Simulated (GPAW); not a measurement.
Here is a GPAW 26.7.0 calculation.

The input run.py:

```python
import numpy as np
from ase.dft.bandgap import bandgap
from ase.io import read, write
from ase.units import GPa
from gpaw import GPAW, PW
from gpaw.spinorbit import soc_eigenstates

atoms = read('GaAs.cif')

calc = GPAW(mode=PW(600),
            xc='mBEEF',
            kpts={'size': (6, 6, 3), 'gamma': True},
            occupations={'name': 'fermi-dirac', 'width': 0.05},
            nbands=18,
            convergence={'density': 1e-05, 'energy': 1e-05},
            maxiter=150,
            txt='gpaw.txt')
atoms.calc = calc
energy = atoms.get_potential_energy()
forces = atoms.get_forces()
stress = atoms.get_stress()
calc.write('gs.gpw')
write('result.traj', atoms)
print(f'Energy: {energy:.6f} eV')
print('Forces (eV/A):')
print(forces.round(4))
print('Stress (GPa):', (stress / GPa).round(3))
print('Fermi level:', round(calc.get_fermi_level(), 4), 'eV')
print(f'Gap: {bandgap(calc)[0]:.4f} eV, direct: {bandgap(calc, direct=True)[0]:.4f} eV')

path = atoms.cell.bandpath('GMKGALHA,LM,KH', npoints=60, eps=1e-4)
bs_calc = calc.fixed_density(kpts=path, symmetry='off', nbands=34,
                             convergence={'bands': 'CBM+6.0', 'eigenstates': 1e-6}, txt='bands.txt')
bs = bs_calc.band_structure()
bs.write('bs.json')
print(f'Gap on the path: {bandgap(bs_calc)[0]:.4f} eV')

soc = soc_eigenstates(bs_calc, theta=54.7, phi=45, ignore_xc_potential=True)
np.savetxt('soc_bands.dat', soc.eigenvalues(), fmt='%.4f')
mesh = soc_eigenstates('gs.gpw', theta=54.7, phi=45, ignore_xc_potential=True)
np.savetxt('soc_mesh.dat', mesh.eigenvalues(), fmt='%.4f')
print('Fermi level with spin-orbit coupling:', round(mesh.fermi_level, 4), 'eV')
```

File GaAs.cif:

```cif
data_GaAs
_cell_length_a 3.99359044
_cell_length_b 3.99359044
_cell_length_c 6.58610919
_cell_angle_alpha 90.00000000
_cell_angle_beta 90.00000000
_cell_angle_gamma 120.00000000
_space_group_name_H-M_alt 'P6_3mc'
_space_group_name_Hall 'P 6c -2c'
_space_group_IT_number 186
loop_
_space_group_symop_operation_xyz
'x,y,z'
'x-y,x,z+1/2'
'-y,x-y,z'
'-x,-y,z+1/2'
'-x+y,-x,z'
'y,-x+y,z+1/2'
'y,x,z+1/2'
'x,x-y,z'
'x-y,-y,z+1/2'
'-y,-x,z'
'-x,-x+y,z+1/2'
'-x+y,y,z'
loop_
_atom_site_label
_atom_site_type_symbol
_atom_site_symmetry_multiplicity
_atom_site_Wyckoff_symbol
_atom_site_fract_x
_atom_site_fract_y
_atom_site_fract_z
_atom_site_occupancy
As1 As 2 b 0.6666666667 0.3333333333 0.8740159000 1
Ga1 Ga 2 b 0.6666666667 0.3333333333 0.4999841000 1
```

Potentials or basis: GPAW PAW data sets (gpaw-data 1.2.1), pw.

The run is started by

```console
$ OMP_NUM_THREADS=1 python run.py
```

Problem. Predict the largest force.

Solution. 0.010 eV/Å.

Problem. What does it give for the pressure?

Solution. 0.8 GPa.

Problem. What does it give for the band gap along the path?

Solution. 0.81 eV, direct.

Stress tensor (GPa, compression positive):
```
0.91 0.00 0.00
0.00 0.91 0.00
0.00 0.00 0.66
```

Caveat: spin-orbit coupling was added after a scalar SCF, so levels and gaps hold it while energy, forces, pressure and moments don't; this program's spin-orbit splittings come out too wide for heavy elements; the PAW data sets were made with another functional, which shifts forces and pressure a little.

The mBEEF band structure behind this (4 atoms in its input) took 3.8 min of wall time on one thread of Arm Neoverse V1. The host was shared, so the time is rough.
